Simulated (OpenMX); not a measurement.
## Ga2O3 under changes of volume

One of the cells (9.627 Å³/atom); the others are scaled copies at fixed shape and fractional positions:

```xyz
10
Lattice="2.4912 1.4383 4.4777 -2.4912 1.4383 4.4777 0.0000 -2.8766 4.4777" Properties=species:S:1:pos:R:3 pbc="T T T"
Ga   -0.1133   -0.2406    5.0799
Ga   -0.1917    0.0868    2.0298
Ga   -0.0264    0.1613    8.6532
Ga   -0.1216   -0.0812   11.3591
O    -0.9106    1.4238    7.9220
O    -0.6266   -1.3817    7.7772
O     1.9229    0.0227    7.7991
O     1.2094   -1.4858    5.6112
O     0.8079    1.6047    5.3905
O    -1.9499   -0.1102    5.5432
```

```yaml
Program: OpenMX 3.8.5
Functional: PBE
Potentials_or_basis: OpenMX 2013 PBE set, Ga7.0-s2p2d1, O6.0-s2p2, fixed grid of 56 × 56 × 56 points
k_mesh: 7 × 7 × 7
Occupations: fermi-dirac, width 0.05 eV
Spin: no spin polarisation
```

```tsv
volume (Å³/atom)	energy over the lowest point (meV/atom)	gap on the mesh (eV)	largest force (eV/Å)
9.049	214.93	2.08	8.374
9.242	161.04	1.88	7.946
9.434	?	?	?
9.627	77.06	1.51	7.168
9.819	45.49	1.33	6.811
10.012	19.99	1.16	6.477
10.204	0.00	1.00	6.162
```

Problem. What does the run at 9.434 Å³/atom give?

Solution. Energy over the lowest point 115.35 meV/atom; gap on the mesh 1.69 eV; largest force 7.545 eV/Å.

Worked out: A Birch-Murnaghan fit of order 3 (a polynomial in V^(-2/3)) to the other rows has no minimum within the range. It gives 115.47 meV/atom at 9.434 Å³/atom, against the run's 115.35. A straight line through the other rows of the gap, of slope -9.01 eV per unit of ln V (its deformation potential), gives 1.70 eV, against the run's 1.69.

Energies are extrapolated to zero smearing.

Caveats: the basis has few d functions beyond the semicore shells, which can make volumes several per cent too large; the basis of atomic orbitals isn't converged, which shifts pressures, moduli and gaps; forces of over 1 eV/Å show positions far from the minimum, so gaps and moduli don't describe the material at rest.

Spin-orbit coupling on Ga is left out.

Run times: 7 timed runs behind this (PBE single point; inputs of 10 atoms) needed 4.3 to 5 min of wall time each (median 4.4 min), on one thread of Arm Neoverse V2. Launch command: `openmx Ga2O3.dat -nt 1 > Ga2O3.std`. The hosts were shared with other jobs.
